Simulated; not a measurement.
## Energy ranking of CaPd₂ structures

Theory: DFT PBE, scalar-relativistic, plane waves, PAW. All cells share a 420 eV cutoff and Γ-centred k meshes spaced at most 0.3 Å⁻¹ (0.19 for metals, 2π included).

All energies are static (0 K, no zero-point motion). The comparison covers the computed candidates alone. The k mesh leaves about 4 meV/atom of noise in metals. No run is spin-polarised.

| # | started from | space group | atoms | V (Å³/atom) | ΔE (meV/atom) | gap on mesh (eV) |
| --- | --- | --- | --- | --- | --- | --- |
| 1 | database cell | Fd-3m (No. 227) | 6 | 19.3 | 0 | 0.00 |
| 2 | sites of a reported Cr2B cell, changed | I4/mcm (No. 140) | 6 | 21.2 | 154 | 0.00 |
| 3 | tetragonal zirconia type, changed | I4/mmm (No. 139) | 3 | 22.3 | 307 | 0.00 |

The lowest structure: Space group Fd-3m (No. 227), cubic, a = 7.740 Å. Around Ca lie 12 Pd at 3.21 Å and 4 Ca at 3.35 Å; around Pd lie 6 Pd at 2.74 Å and 6 Ca at 3.21 Å. Its energy against the elements is -0.70 eV/atom. Formation energies are uncorrected and refer to the lowest elemental structures computed at the same level.

Space group Fd-3m:1 (No. 227). a = 7.740 Å, b = 7.740 Å, c = 7.740 Å, α = 90.00°, β = 90.00°, γ = 90.00°
```csv
atom,site,symmetry,x,y,z
Ca,8b,-43m,0.2500,0.7500,0.2500
Pd,16c,.-3m,0.3750,0.1250,0.3750
```

The second: Space group I4/mcm (No. 140), tetragonal, a = 5.286 Å, c = 9.094 Å. Ca has 8 Pd at 2.99 Å; Pd is coordinated by 5 Pd at 2.71–2.74 Å and 4 Ca at 2.99 Å.

Run times: 8 of the runs behind this took 4 s to 2.7 min of wall time each (median 30 s), on 1 to 2 threads of Arm Neoverse V1 or Intel Xeon Platinum 8488C (Sapphire Rapids), where recorded. Launch command of the longest: `dft run input.yaml --threads 1 --pin off --max-ram 2560MiB --backend cpu --events-out ev --progress --plain --runs-dir out`. Some hosts were shared, so the times are rough. The program was a development build.
